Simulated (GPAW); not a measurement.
InAs:

```
In As
1.0
     4.31140    0.00000    0.00000
    -2.15570    3.73378    0.00000
     0.00000    0.00000    7.08879
In As
2 2
Cartesian
  0.0000 2.4892 0.0042
  2.1557 1.2446 3.5486
  0.0000 2.4892 2.6577
  2.1557 1.2446 6.2021
```

Measurements of this composition are mostly on another form, of space group No. 216.

```yaml
Program: GPAW 26.7.0
Task: relaxation of cell and atoms
Functional: revPBE
Potentials_or_basis: the program's PAW data sets (release 1.2.1) made for this functional
Cutoff: 600 eV
Basis: pw
k_mesh: 5 × 5 × 3
Occupations: fermi-dirac, width 0.05 eV
Spin: no spin polarisation
```

At the start: pressure 3.1 GPa; volume 28.53 Å³/atom.

**Question.** Where does the relaxation end?

**Answer.** Over 5 steps the energy falls by 15.9 meV/atom and the volume is 30.26 Å³/atom (+6.1 %); space group P6_3mc (No. 186, to 0.05 Å).

Step by step:
```tsv
step	energy change (eV)	largest force (eV/Å)	pressure (GPa)	volume (Å³)
1	0.0000	0.0231	3.06	114.11
2	-0.0122	0.0160	2.72	114.78
3	-0.0632	0.0284	0.19	120.50
4	-0.0636	0.0252	0.02	120.95
5	-0.0637	0.0194	-0.01	121.02
```

Final structure:
```xyz
4
Lattice="4.3983 0.0000 0.0000 -2.1991 3.8090 0.0000 0.0000 0.0000 7.2240" Properties=species:S:1:pos:R:3 pbc="T T T"
In    0.0000    2.5393    0.0060
In    2.1991    1.2697    3.6180
As    0.0000    2.5393    2.7066
As    2.1991    1.2697    6.3186
```

Caveat: the real-space grid changes only in steps as the cell moves.

Timing: the revPBE cell relaxation behind this (4 atoms in its input) took 66 s (wall time) on one thread of Intel Xeon 6975P-C (Granite Rapids). The host was shared with other jobs.
